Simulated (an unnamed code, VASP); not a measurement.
# One calculation of GaP, two programs

File INCAR:

```
PREC     = Accurate       # precision mode
ENCUT    = 680            # plane-wave cutoff, eV
EDIFF    = 1E-7           # SCF threshold, eV
ISMEAR   = -1             # smearing method
SIGMA    = 0.05           # smearing width, eV
LREAL    = F              # projectors in reciprocal space
LASPH    = T              # aspherical terms in the spheres
NELM     = 60             # most SCF steps
ALGO     = Fast           # electronic algorithm
ISIF     = 3              # what is computed and relaxed
LWAVE    = F              # write WAVECAR
LCHARG   = F              # write CHGCAR
GGA      = PE             # functional
IBRION   = 2              # ionic algorithm
NSW      = 60             # ionic steps
EDIFFG   = -0.005         # ionic threshold
```

File KPOINTS:

```
Automatic mesh
0
Gamma
  8 8 4
```

File POSCAR:

```
GaP
1.0
    3.8417188846      0.0000000000      0.0000000000
   -1.9208594423      3.3270261483      0.0000000000
    0.0000000000      0.0000000000      6.3329327300
Ga P
2 2
Direct
    0.3333333333      0.6666666667      0.0000544900
    0.6666666667      0.3333333333      0.5000544900
    0.3333333333      0.6666666667      0.3739455100
    0.6666666667      0.3333333333      0.8739455100
```

input.yaml

```yaml
crystal:
  lattice:
    - [3.8417188846, 0.0, 0.0]
    - [-1.9208594423, 3.3270261483, 0.0]
    - [0.0, 0.0, 6.33293273]
  atoms:
    - { symbol: Ga, position: [0.3333333333, 0.6666666667, 5.449e-05] }
    - { symbol: Ga, position: [0.6666666667, 0.3333333333, 0.50005449] }
    - { symbol: P, position: [0.3333333333, 0.6666666667, 0.37394551] }
    - { symbol: P, position: [0.6666666667, 0.3333333333, 0.87394551] }
hamiltonian:
  xc: pbe
  pseudopotentials: { kind: paw }
kpoints:
  mp_grid: { grid: [8, 8, 4] }
scf:
  occupations: { method: fermi_dirac, width: 0.05 }
output:
  forces: true
  stress: true
  write_density: true
  write_potential: true
  elf: true
  volumetric_format: npy
relax:
  f_tol: 0.01
  max_steps: 40
  cell: { stress_tol: 0.05 }
```

Measurements of this composition are mostly on another form, of space group No. 216.

Alike in both runs: task relaxation of cell and atoms; functional PBE; k mesh 8 × 8 × 4; occupations fermi-dirac, width 0.05 eV; no spin polarisation.

|  | VASP | unnamed code |
| --- | --- | --- |
| version | VASP 6.6.1 | unnamed code |
| potentials or method | VASP PAW PBE potentials, release 64 (Ga_d_GW, P_GW) | unnamed-code PAW |
| plane-wave cutoff (eV) | 680 | 420 |
| valence electrons in the cell | 36 | 36 |

```csv
,VASP,unnamed code,unnamed code less VASP
"gap on the k mesh at the Fermi level, each at its own relaxed structure (eV)",1.29,1.29,-0.001
relaxed volume (Å³/atom),20.85,20.85,-0.001
relaxed cell length with the largest relative difference (Å),6.395,6.394,-0.0018
energy change over the relaxation (meV/atom),-5,-5,0.0
```

Caveats: the plane-wave basis is chosen anew once the cell has moved, so the energies of steps on either side of that aren't comparable (unnamed code). A k mesh can miss the band edges. Expect the measured gap to be larger: semilocal functionals such as PBE lack the derivative discontinuity.

Time and hardware:

- unnamed code: 27 s of wall time on 2 threads of an AMD EPYC (Zen 3), started by `dft run input.yaml --threads 2 --pin off --max-ram 5632MiB --backend cpu --events-out ev --progress --plain --runs-dir out`.

Each time is that of a single run on a shared host, so it is rough. The unnamed code's time covers its whole relaxation, of 4 steps. The unnamed code was a development build. These times show the scale of the cost.
